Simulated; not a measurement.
CuAu3: do energies and stresses tell the same story?

Computed with DFT PBE, scalar-relativistic, plane waves, PAW.

Settings: cutoff 420 eV, Γ-centred mesh 10×10×10 on the computed 4-atom cell, Gaussian smearing of 0.10 eV; no spin polarisation.

Relaxed cell: Pm-3m, a = 4.048 Å, b = 4.048 Å, c = 4.048 Å, α = 90.00°, β = 90.00°, γ = 90.00°, 4 atoms in the primitive cell. Whether it is the stable form of this composition wasn't checked.

Energies at zero smearing and pressures from the stress tensor, at volumes with shape and atoms relaxed:
| V (Å³/atom) | E − E(first) (meV/atom) | P (GPa) |
| --- | --- | --- |
| 14.594 | 0.00 | 25.28 |
| 15.091 | -64.90 | 16.93 |
| 15.589 | -106.46 | 10.13 |
| 16.086 | -129.10 | 4.57 |
| 16.584 | -136.09 | -0.02 |
| 17.081 | -130.07 | -3.80 |
| 17.579 | -113.36 | -6.89 |
| 18.242 | -77.80 | -10.14 |

Task: Check P = −dE/dV between neighbouring volumes, and get the bulk modulus from the pressures alone.

Result: With 1 eV/Å³ = 160.2 GPa:
```
middle V (Å³/atom)  −ΔE/ΔV (GPa) mean P (GPa)
            14.842        20.899        21.102
            15.340        13.385        13.531
            15.837         7.292         7.352
            16.335         2.252         2.276
            16.832        -1.939        -1.907
            17.330        -5.382        -5.343
            17.910        -8.590        -8.513
```

The two differ by 0.20 GPa at most. The mean of two end pressures misses the average over a step by about ΔV² P″/12, up to 0.14 GPa here; with that taken off 0.06 GPa remains. The stress is the derivative of the free energy, not of the energy at zero smearing, and with free energies 0.01 GPa remains. Around V = 16.584 Å³/atom, the two neighbours give B = −V ΔP/ΔV = 16.584 × 8.37 / 0.995 = 139.5 GPa, against B0 = 138.4 GPa from the Birch–Murnaghan fit of the energies.

Spin–orbit coupling is left out, which can shift energies with elements as heavy as these.

Wall time of the runs with 4 atoms in the input, where recorded: PBE single point (8 runs), 6.1 to 42 s each on one thread (processor not recorded); PBE cell relaxation, 25 s on 2 threads of Arm Neoverse V2. The times give a sense of scale, and aren't a controlled comparison. Some hosts were shared, so the times are rough. The program was a development build.
